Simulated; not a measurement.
# MgGeP2: the effect of functional

The system is MgGeP2.

```
CELL_PARAMETERS angstrom
-2.87964 2.87964 5.31203
2.87964 -2.87964 5.31203
2.87964 2.87964 -5.31203
ATOMIC_POSITIONS crystal
Ge 0.75000 0.25000 0.50000
Ge 0.00000 0.00000 0.00000
P 0.65544 0.12500 0.03044
P 0.09456 0.62500 0.96956
P 0.37500 0.34456 0.46956
P 0.87500 0.90544 0.53044
Mg 0.25000 0.75000 0.50000
Mg 0.50000 0.50000 0.00000
```

The cell comes from a database or a generator and needn't be the stable form of this composition.

Alike in all runs:

* Program: an electronic-structure code
* Task: band structure
* Potentials or basis: built-in PAW
* k mesh: 5 × 5 × 5
* Occupations: fermi-dirac, width 0.05 eV
* Spin: no spin polarisation

Q: One run gave: gap on the mesh 1.63 eV; pressure 4.5 GPa; largest force 0.40 eV/Å. Which functional did it use?
A. BLYP
B. PBEsol
C. LDA
D. r2SCAN

A: A.

```csv
functional,cutoff,gap on the mesh (eV),pressure (GPa),largest force (eV/Å)
r2SCAN,500 eV,1.74,0.1,0.01
LDA,420 eV,1.33,-1.9,0.02
PBEsol,420 eV,1.35,-0.2,0.03
BLYP,420 eV,1.63,4.5,0.40
```

Caveats: the PAW data sets come from PBE, with cores solved anew for the run's functional, which leaves a small shift of forces and pressure; the potentials were made for another functional, which shifts forces and pressure (some runs).

A k mesh can miss the band edges.

Not every run made on this cell is shown here.

Wall-clock times with 8 atoms in the input: PBEsol band structure, 6.8 s; BLYP band structure, 6.8 s; LDA band structure, 12 s; r2SCAN band structure, 46 s. They ran on 4 threads of Arm Neoverse V2 or Intel Xeon Platinum 8559C (Emerald Rapids). The times give a sense of scale, and aren't a controlled comparison. The hosts were shared with other jobs. The program was a development build.
